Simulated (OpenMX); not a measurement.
Runs of OpenMX 3.8.5 on BiO. It takes space group R3m (No. 160, trigonal). The conventional cell has a = 4.000 Å, b = 4.000 Å, c = 9.367 Å, α = 90.00°, β = 90.00°, γ = 120.00°. Around Bi (site symmetry 3m) lie 4 O at 2.41 to 2.44 Å. O (site symmetry 3m) is surrounded by 4 Bi at 2.41 to 2.44 Å. The cell comes from a database or a generator and needn't be the stable form of this composition.

| task | level | potentials or basis | k mesh | max SCF cycles | grid points, held for all volumes | gap on the mesh (eV) | pressure (GPa) | largest force (eV/Å) |
| --- | --- | --- | --- | --- | --- | --- | --- | --- |
| single point | PBE+D3(BJ) | OpenMX 2013 PBE set, Bi8.0-s3p2d2f1, O6.0-s2p2d1, grid cutoff 500 Ry | 7 × 7 × 7 | 100 | - | none | 1.2 | 0.03 |
| single point | PBE+D4 | OpenMX 2013 PBE set, Bi8.0-s3p2d2f1, O6.0-s2p2d1, grid cutoff 500 Ry | 7 × 7 × 7 | 100 | - | none | 1.0 | 0.03 |
| single point | PBE | OpenMX 2013 PBE set, Bi8.0-s3p2d2f1, O6.0-s2p2d1, grid cutoff 500 Ry | 7 × 7 × 7 | 100 | - | none | (b) | 0.03 |
| single point | PBE+D3 | OpenMX 2013 PBE set, Bi8.0-s3p2d2f1, O6.0-s2p2d1, grid cutoff 500 Ry | 7 × 7 × 7 | 100 | - | none | 2.2 | 0.03 |
| single point | PBE | OpenMX 2013 PBE set, Bi8.0-s3p2d2f1, O6.0-s2p2d1, grid cutoff 500 Ry | 9 × 9 × 9 | 100 | - | none | 3.2 | (a) |

Alike in all rows: no spin polarisation; cell as given; smearing fermi-dirac 0.05 eV.

**Question.** Estimate the missing entries.

**Answer.** (a) 0.02; (b) 3.1.

Caveats: spin-orbit coupling is left out, which moves the levels of the heavy elements; the basis of atomic orbitals isn't converged, which shifts pressures, moduli and gaps; an odd number of electrons without spin polarisation forces a metal; a magnetic or distorted state may lie lower; pairwise dispersion overbinds metals, which lowers pressure and volume (some runs).

A k mesh can miss the band edges, and the runs leave out spin-orbit coupling on Bi.

A gap of «none» marks a metal or a gap under the smearing width.

Not every run made on this cell is shown here.

Wall times with 2 atoms in the input: PBE+D3 single point, 79 s; PBE+D3(BJ) single point, 80 s; PBE+D4 single point, 81 s; PBE single point (2 runs), 77 s to 2.1 min each. They ran on one thread of AMD EPYC 9R45 (Zen 5) or Arm Neoverse V1. Launch command of the longest: `openmx BiO.dat -nt 1 > BiO.std`. This isn't a like-for-like benchmark. The hosts were shared with other jobs.
